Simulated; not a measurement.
Runs of the program on MnPd. Symmetry: P4/mmm, No. 123, tetragonal system. Conventional cell: a = 2.877 Å, b = 2.877 Å, c = 3.585 Å, α = 90.00°, β = 90.00°, γ = 90.00°. Around Pd (site symmetry 4/mmm) lie 8 Mn at 2.71 Å and 4 Pd at 2.88 Å. Around Mn (site symmetry 4/mmm) lie 8 Pd at 2.71 Å and 4 Mn at 2.88 Å.

| task | level | spin | cell | k mesh | points for each segment of the path | gap on the mesh (eV) | pressure (GPa) | moment (μB) |
| --- | --- | --- | --- | --- | --- | --- | --- | --- |
| relaxation of cell and atoms | PBEsol | collinear, ferromagnetic start | relaxed | 9 × 9 × 8 | - | - | 0.0 | 4.44 |
| band structure | RPBE | collinear, ferromagnetic start | as given | 9 × 9 × 8 | 14 | none | (b) | 4.39 |
| band structure | PBEsol | non-collinear, ferromagnetic start, SOC | as given | 7 × 7 × 6 | 14 | none | -4.2 | 4.39 |
| band structure | LDA | non-collinear, ferromagnetic start, SOC | as given | 7 × 7 × 6 | 14 | none | -9.9 | 4.38 |
| band structure | PBEsol | collinear, ferromagnetic start | as given | 9 × 9 × 8 | 14 | none | (a) | 4.38 |

Alike in all rows: potentials or basis built-in PAW; cutoff (eV) 420; smearing fermi-dirac 0.05 eV.

Task: Fill in the values left out.

Result: (a) -4.3; (b) 7.7.

Caveats: the PAW data sets come from PBE, with cores solved anew for the run's functional, which leaves a small shift of forces and pressure; the thresholds are loose for stress (some runs); the plane-wave basis is chosen anew once the cell has moved, so the energies of steps on either side of that aren't comparable (some runs).

A k mesh can miss the band edges, and rows without SOC leave out spin-orbit coupling on Pd.

A gap of «none» marks a metal or a gap under the smearing width.

Wall-clock times with 2 atoms in the input: RPBE band structure, 2.2 s; PBEsol band structure, 2.3 s; PBEsol cell relaxation, 6.4 s; PBEsol band structure with spin-orbit coupling, 8.4 s; LDA band structure with spin-orbit coupling, 20 s. They ran on 2 threads of AMD EPYC 9R45 (Zen 5). The times give a sense of scale, and aren't a controlled comparison. The hosts were shared, so the times are rough. The program was a development build.
